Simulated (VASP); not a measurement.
Set up this calculation in VASP 6.6.1, as the native input.

```
Task                   : relaxation of cell and atoms
Functional             : PBE
Potentials or basis    : VASP PAW PBE potentials, release 64 (Au, In_d)
Cutoff                 : 600 eV
k mesh                 : 7 × 7 × 7
Occupations            : fermi-dirac, width 0.05 eV
Spin                   : no spin polarisation
Further INCAR settings : ALGO = Normal; EDIFF = 1e-06; IBRION = 2; EDIFFG = -0.005; NSW = 40; ISIF = 3
```

The structure of In2Au lies in POSCAR:

```
In2Au
1.0
    0.0000000000      3.2510000000      3.2510000000
    3.2510000000      0.0000000000      3.2510000000
    3.2510000000      3.2510000000      0.0000000000
Au In
1 2
Direct
    0.0000000000      0.0000000000      0.0000000000
    0.7500000000      0.7500000000      0.7500000000
    0.2500000000      0.2500000000      0.2500000000
```

One way to write it, as run:

INCAR

```
  PREC = Accurate
  ENCUT = 600
  EDIFF = 1E-6
  ISMEAR = -1
  SIGMA = 0.05
  LREAL = F
  LASPH = T
  NELM = 80
  ALGO = Normal
  ISIF = 3
  LWAVE = F
  LCHARG = F
  GGA = PE
  IBRION = 2
  NSW = 40
  EDIFFG = -0.005
```

KPOINTS

```
Automatic mesh
0
Gamma
  7 7 7
```

Potentials or basis: VASP PAW PBE potentials, release 64 (Au, In_d).

The run is started by

```console
$ cat potpaw_PBE.64/Au/POTCAR potpaw_PBE.64/In_d/POTCAR > POTCAR
$ mpirun -np 1 vasp_std > vasp.out
```

It gave:

```
Relaxed volume                         : 25.13 Å³/atom
Relaxed cell                           : a = 4.742 Å, b = 4.742 Å, c = 4.742 Å, α = 60.00°, β = 60.00°, γ = 60.00°
Space group after relaxing (to 0.05 Å) : Fm-3m (No. 225)
Energy gained by relaxing              : 39.2 meV/atom
Ionic steps                            : 3
Pressure after relaxing                : 0.0 GPa
Band gap on the k mesh                 : none (metal or under the smearing width)
```

Run time: 2.6 min on 1 thread of Intel(R) Xeon(R) Platinum 8259CL CPU @ 2.50GHz (Skylake/Cascade Lake), with other jobs on the host, peak memory 0.26 GiB.
